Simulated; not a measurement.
# Li3Au: properties at the relaxed cell

The task here is to estimate one member of a computed series from the others.

Method: DFT PBE, scalar-relativistic, plane waves, PAW.

1 further run of the same task is left out (set aside as unsound or not needed).

## The system as given

Symmetry: Fm-3m, No. 225, cubic system. The conventional cell has a = 6.296 Å, b = 6.296 Å, c = 6.296 Å, α = 90.00°, β = 90.00°, γ = 90.00°. Li (site symmetry -43m) has 4 Li at 2.73 Å and 4 Au at 2.73 Å as nearest neighbours. Li (site symmetry m-3m) is surrounded by 8 Li at 2.73 Å. Au (site symmetry m-3m) is surrounded by 8 Li at 2.73 Å.

Structure file:

```cif
data_structure
_symmetry_space_group_name_H-M 'P 1'
_symmetry_Int_Tables_number 1
_cell_length_a 4.4521
_cell_length_b 4.4521
_cell_length_c 4.4521
_cell_angle_alpha 60.000
_cell_angle_beta 60.000
_cell_angle_gamma 60.000
_cell_volume 62.40
loop_
_atom_site_label
_atom_site_type_symbol
_atom_site_fract_x
_atom_site_fract_y
_atom_site_fract_z
_atom_site_occupancy
Li1 Li 0.25000 0.25000 0.25000 1
Li2 Li 0.75000 0.75000 0.75000 1
Li3 Li 0.50000 0.50000 0.50000 1
Au1 Au 0.00000 0.00000 0.00000 1
```

This cell was relaxed beforehand with the same method: volume 15.60 Å³/atom, gap on the mesh none (metal).

Set-up of the first run:

input.yaml reads:

```yaml
crystal:
  lattice:
    - [0.0, 3.1481053657, 3.1481053657]
    - [3.1481053657, 0.0, 3.1481053657]
    - [3.1481053657, 3.1481053657, 0.0]
  atoms:
    - { symbol: Li, position: [0.25, 0.25, 0.25] }
    - { symbol: Li, position: [0.75, 0.75, 0.75] }
    - { symbol: Li, position: [0.5, 0.5, 0.5] }
    - { symbol: Au, position: [0.0, 0.0, 0.0] }
basis:
  ecutwfc: 420
kpoints:
  mp_grid: { grid: [12, 12, 12] }
  band_path:
    path:
      - [[0.0, 0.0, 0.0], [0.5, 0.0, 0.5], [0.625, 0.25, 0.625]]
      - [[0.375, 0.375, 0.75], [0.0, 0.0, 0.0], [0.5, 0.5, 0.5], [0.5, 0.25, 0.75], [0.5, 0.0, 0.5]]
    npoints: 14
hamiltonian:
  xc: pbe
scf:
  occupations: { method: gaussian, width: 0.1 }
  n_extra_bands: 10
output:
  forces: true
  stress: true
  eigenvalues: true
  populations: true
  dos: { projected: true, de: 0.02, nscf_kmesh: { grid: [18, 18, 18] } }
  bader: true
  write_density: true
  write_potential: true
  elf: true
  volumetric_format: npy
```

Run with:

```bash
$ dft run input.yaml --threads 1 --pin off --max-ram 2560MiB --backend cpu --events-out ev --progress --plain --runs-dir out
```

Steps of the session up to this table: Bands, states and charges; The cell as listed, for comparison; Point at V/V0 = 0.97; Volume × 1.03; The cell scaled to 0.94 of its volume; Volume × 1.06; Point at V/V0 = 0.91; The cell scaled to 1.10 of its volume; Volume × 0.88.

One of the session's tables, all rows but one given; the rest of the session is left out.

It belongs to the step «Equation of state». 

```
volume (Å³/atom)  energy above the lowest point (meV/atom)  pressure (GPa)
          13.728                                      29.9            5.73
          14.196                                         ?               ?
          14.664                                       6.6            2.42
          15.132                                       1.6            1.12
          15.600                                       0.0            0.01
          16.068                                       1.4           -0.94
          16.536                                       5.4           -1.76
          17.160                                      14.2           -2.67
```

Q: Estimate the row for volume (Å³/atom) = 14.196 from the others.

Worked estimate for «energy above the lowest point (meV/atom)». A straight line through the neighbours (13.728, 29.9) and (14.664, 6.6) gives 29.9 + (6.6 − 29.9) × (14.196 − 13.728) / (14.664 − 13.728) = 18.2; a parabola fitted to 3 rows on both sides gives 16.0.

The run gave: energy above the lowest point (meV/atom): 15.8; pressure (GPa): 3.95. In «energy above the lowest point (meV/atom)» the line misses by +2.4 and the parabola by +0.2.

Wall times with 4 atoms in the input, where recorded: PBE single point (9 runs), 5.2 to 76 s each; PBE cell relaxation, 25 s. They ran on one thread (processor not recorded). The times give a sense of scale, and aren't a controlled comparison. The program was a development build.
